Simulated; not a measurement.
**Al2CdS4, one structure, two calculations**

Cell: a Materials Project structure (computed, not necessarily an observed phase) whose atoms were relaxed with PBE, the cell held.

```yaml
crystal:
  lattice:
    - [0.00000, 5.13898, 5.13898]
    - [5.13898, 0.00000, 5.13898]
    - [5.13898, 5.13898, 0.00000]
  atoms:
    - { symbol: Al, position: [0.62500, 0.62500, 0.62500] }
    - { symbol: Al, position: [0.12500, 0.62500, 0.62500] }
    - { symbol: Al, position: [0.62500, 0.12500, 0.62500] }
    - { symbol: Al, position: [0.62500, 0.62500, 0.12500] }
    - { symbol: Cd, position: [0.25000, 0.25000, 0.25000] }
    - { symbol: Cd, position: [0.00000, 0.00000, 0.00000] }
    - { symbol: S, position: [0.86071, 0.86071, 0.41788] }
    - { symbol: S, position: [0.38929, 0.83212, 0.38929] }
    - { symbol: S, position: [0.86071, 0.41788, 0.86071] }
    - { symbol: S, position: [0.38929, 0.38929, 0.83212] }
    - { symbol: S, position: [0.83212, 0.38929, 0.38929] }
    - { symbol: S, position: [0.38929, 0.38929, 0.38929] }
    - { symbol: S, position: [0.41788, 0.86071, 0.86071] }
    - { symbol: S, position: [0.86071, 0.86071, 0.86071] }
```

Atoms are numbered from 1 in the order listed; like atoms form one site, named after its first atom.

First run. The numbers come from a DFT calculation (PBE, plane waves and PAW, scalar-relativistic, 420 eV cutoff, Γ-centred 5×5×5 k-points, Fermi–Dirac smearing 0.02 eV).

```csv
site,atom,V_zz (10²¹ V/m²),η
Al,1,-0.44,0.00
S,7,1.34,0.00
```

Second run. The same atoms and settings, except that the functional is r2SCAN and the cutoff is 500 eV.

Problem. What does the second run give?

Solution. 

```
site  atom   V_zz     η  change of V_zz
  Al     1  -0.45  0.00           -0.01
   S     7   1.02  0.00           -0.32
```

The largest change of V_zz is on S, from 1.34 to 1.02. In per cent, |V_zz| changes by -24 on S (all sites that start above 0.5). Sites without a gradient aren't listed.

Without spin–orbit coupling (the program notes it for Cd) the gradients can shift by some per cent, and by up to a factor of two, as the program warns.
For the second run: With these PAW files V_zz is typically within 2 to 3 % of all-electron values, but misses above 10 % occur on Al.

Cost: of two timed runs behind this (inputs of 14 atoms), the shorter took 23 s of wall time and the longer 40 s, on one thread of Arm Neoverse V2. Launch command: `dft run input.yaml --threads 1 --pin off --max-ram 2560MiB --backend cpu --events-out ev --progress --plain --runs-dir out`. The hosts were shared with other jobs. The program was a development build.
